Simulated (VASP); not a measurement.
LaZn:

```
La Zn
1.0
     3.67345    0.00000    0.00000
     0.00000    3.67345    0.00000
     0.00000    0.00000    3.67345
La Zn
1 1
Direct
  0.50000 0.50000 0.50000
  0.00000 0.00000 0.00000
```

The cell isn't the ideal one: cell and atoms relaxed from 0.94 times the given volume.

```yaml
Program: VASP 6.6.1
Task: relaxation of cell and atoms
Functional: PBE
Potentials_or_basis: VASP PAW PBE potentials, release 64 (La, Zn)
Cutoff: 600 eV
k_mesh: 9 × 9 × 9
Occupations: fermi-dirac, width 0.05 eV
Spin: no spin polarisation
```

At the start: pressure 4.1 GPa; volume 24.79 Å³/atom.

**Question.** How do energy, volume and symmetry change on relaxing?

**Answer.** Over 3 steps the energy falls by 23.2 meV/atom and the volume is 26.72 Å³/atom (+7.8 %); space group Pm-3m (No. 221, to 0.05 Å).

The path:
| step | energy change (eV) | largest force (eV/Å) | pressure (GPa) | volume (Å³) |
| --- | --- | --- | --- | --- |
| 1 | 0.0000 | 0.0000 | 4.07 | 49.57 |
| 2 | -0.0447 | 0.0000 | -0.66 | 54.23 |
| 3 | -0.0464 | 0.0000 | 0.01 | 53.43 |

Final structure:
```
CELL_PARAMETERS angstrom
3.76652 0.00000 0.00000
0.00000 3.76652 0.00000
0.00000 0.00000 3.76652
ATOMIC_POSITIONS crystal
La 0.50000 0.50000 0.50000
Zn 0.00000 0.00000 0.00000
```

Run time: the PBE cell relaxation behind this (2 atoms in its input) took 77 s on one MPI rank of AMD EPYC 7R13 (Zen 3). Command: `mpirun -np 1 vasp_std > vasp.out`. The host was shared, so the time is rough.
